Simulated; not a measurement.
Crystal: ZrO2.

```
CELL_PARAMETERS angstrom
5.42060 0.00000 0.00000
-1.93807 5.06841 0.00000
-1.70992 -2.48582 4.88659
ATOMIC_POSITIONS crystal
Zr 0.50000 0.00000 0.00000
Zr 0.68254 0.81711 0.49966
Zr 0.31746 0.18289 0.50034
O 0.32644 0.82661 0.23045
O 0.87397 0.03165 0.28554
O 0.46460 0.62533 0.71211
O 0.12603 0.96835 0.71446
O 0.53540 0.37467 0.28789
O 0.67356 0.17339 0.76955
```

The cell comes from a database or a generator and needn't be the stable form of this composition.

Base run:

* Program: an electronic-structure code
* Functional: PBE
* Potentials or basis: built-in PAW
* Cutoff: 420 eV (not typed: the program's choice for these potentials)
* k mesh: 6 × 6 × 6
* Occupations: fermi-dirac, width 0.05 eV
* Spin: no spin polarisation
* Hubbard terms: Zr d U = 2 eV

Its results: band gap on the k mesh 4.41 eV, indirect (least direct gap 4.80 eV); pressure 4.0 GPa; largest force 0.200 eV/Å.

Task: The run is repeated on the same cell with these changes: hubbard terms from Zr d U = 2 eV to Zr d U = 8 eV. What comes out?

Result: Band gap on the k mesh 5.16 eV, direct; pressure 10.3 GPa; largest force 0.415 eV/Å.

Two timed runs behind this (PBE+U band structure; inputs of 9 atoms) took 17 s of wall time each, on 4 threads of Arm Neoverse V2. Launch command: `dft run input.yaml --threads 4 --pin off --max-ram 11264MiB --backend cpu --events-out ev --progress --plain --runs-dir out`. The hosts were shared with other jobs. The program was a development build.
